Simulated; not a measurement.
Runs of the program on LaZn. Symmetry: Pm-3m, No. 221, cubic system. Conventional cell: a = 3.750 Å, b = 3.750 Å, c = 3.750 Å, α = 90.00°, β = 90.00°, γ = 90.00°. La (site symmetry m-3m) has 8 Zn at 3.25 Å as nearest neighbours. Zn (site symmetry m-3m) is surrounded by 8 La at 3.25 Å.

| task | level | spin | U | k mesh | cutoff (eV) | smearing | points for each segment of the path | hubbard projectors | double counting | gap on the mesh (eV) | pressure (GPa) |
| --- | --- | --- | --- | --- | --- | --- | --- | --- | --- | --- | --- |
| single point | PBE | off | - | 7 × 7 × 7 | 420 | gaussian 0.05 eV | - | - | - | none | 0.7 |
| band structure | PBE+D3(BJ) | off | - | 7 × 7 × 7 | 420 | methfessel-paxton 0.2 eV | 14 | - | - | none | -1.7 |
| single point | PBE | off | - | 7 × 7 × 7 | 420 | gaussian 0.1 eV | - | - | - | none | 0.7 |
| electric field gradients | PBEsol+D4 | non-collinear, ferromagnetic start | - | 5 × 5 × 5 | 420 | methfessel-paxton 0.2 eV | - | - | - | none | (a) |
| density of states | r2SCAN+U | off | La f U = 4 eV | 7 × 7 × 7 | 500 | methfessel-paxton 0.1 eV | - | ortho-atomic (the default) | fll (the default) | none | 1.3 |

Alike in all rows: potentials or basis built-in PAW; cell as given.

Task: Estimate the missing entries.

Result: (a) -4.0.

Caveats: pairwise dispersion overbinds metals, which lowers pressure and volume (some runs); the PAW data sets come from PBE, with cores solved anew for the run's functional, which leaves a small shift of forces and pressure (some runs); spin-orbit coupling is left out, which moves the levels of the heavy elements (some runs); the starting moments weren't kept (some runs); the magnetic or orbital state may not be the lowest (some runs); U without spin polarisation on a metal has little footing (some runs); the U is typed as a test and isn't derived for this compound (some runs).

A k mesh can miss the band edges, and the runs leave out spin-orbit coupling on La.

A gap of «none» marks a metal or a gap under the smearing width.

Run times: 5 timed runs behind this (inputs of 2 atoms) took 0.34 to 2.1 s of wall time each (median 0.62 s), on 2 threads of AMD EPYC 9R45 (Zen 5). Among them: PBE single point (2 runs), 0.34 to 0.4 s each; PBE+D3(BJ) band structure, 0.62 s. Launch command: `dft run input.yaml --threads 2 --pin off --max-ram 5632MiB --backend cpu --events-out ev --progress --plain --runs-dir out`. This isn't a like-for-like benchmark. The hosts were shared, and the program was a development build.
